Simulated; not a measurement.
Crystal: NiSe (Sederholmite).

```xyz
4
Lattice="3.6613 0.0000 0.0000 -1.8307 3.1708 0.0000 0.0000 0.0000 5.3562" Properties=species:S:1:pos:R:3 pbc="T T T"
Se    1.8307    1.0569    4.0171
Se    0.0000    2.1139    1.3391
Ni    0.0000    0.0000    2.6781
Ni    0.0000    0.0000    0.0000
```

* Program: an electronic-structure code
* Task: relaxation of cell and atoms
* Functional: RPBE
* Dispersion: D3(BJ)
* Potentials or basis: built-in PAW
* Cutoff: 420 eV (not typed: the program's choice for these potentials)
* k mesh: 8 × 8 × 5
* Occupations: fermi-dirac, width 0.05 eV
* Spin: collinear spin, ferromagnetic start
* Starting moments: [0.0, 0.0, 1.0, 1.0] μB

At the start: volume 15.55 Å³/atom.

**Question.** Where does the relaxation end?

**Answer.** It ends after 6 steps and the volume is 13.37 Å³/atom (-14.0 %); space group P6_3/mmc (No. 194, to 0.05 Å); moment 0.00 μB per cell.

The path:
| step | energy change (eV) | largest force (eV/Å) | volume (Å³) |
| --- | --- | --- | --- |
| 1 | 0.0000 | 0.0000 | 62.18 |
| 2 | -0.4935 | 0.0000 | 55.29 |
| 3 | -0.5206 | 0.0000 | 53.12 |
| 4 | -0.5237 | 0.0000 | 53.49 |
| 5 | -0.5241 | 0.0000 | 53.47 |
| 6 | -0.5201 | 0.0000 | 53.47 |

Final structure:
```
Se Ni
1.0
     3.50384    0.00000    0.00000
    -1.75192    3.03441    0.00000
     0.00000    0.00000    5.02930
Se Ni
2 2
Direct
  0.66667 0.33333 0.75000
  0.33333 0.66667 0.25000
  0.00000 0.00000 0.50000
  0.00000 0.00000 0.00000
```

Caveat: the plane-wave basis is chosen anew once the cell has moved, so the energies of steps on either side of that aren't comparable; the volume moved by -14 % from the deposited cell, more than functionals usually miss; the PAW data sets come from PBE, with cores solved anew for the run's functional, which leaves a small shift of forces and pressure; the starting moments weren't kept.

Cost: the RPBE+D3(BJ) cell relaxation behind this (4 atoms in its input) took 74 s of wall time on 2 threads of Intel Xeon at 2.5 GHz (Skylake/Cascade Lake), with a peak memory of 0.48 GiB. The command was `dft run input.yaml --threads 2 --pin off --max-ram 5120MiB --backend cpu --events-out ev --progress --plain --runs-dir out`. The host was shared with other jobs. The program was a development build.
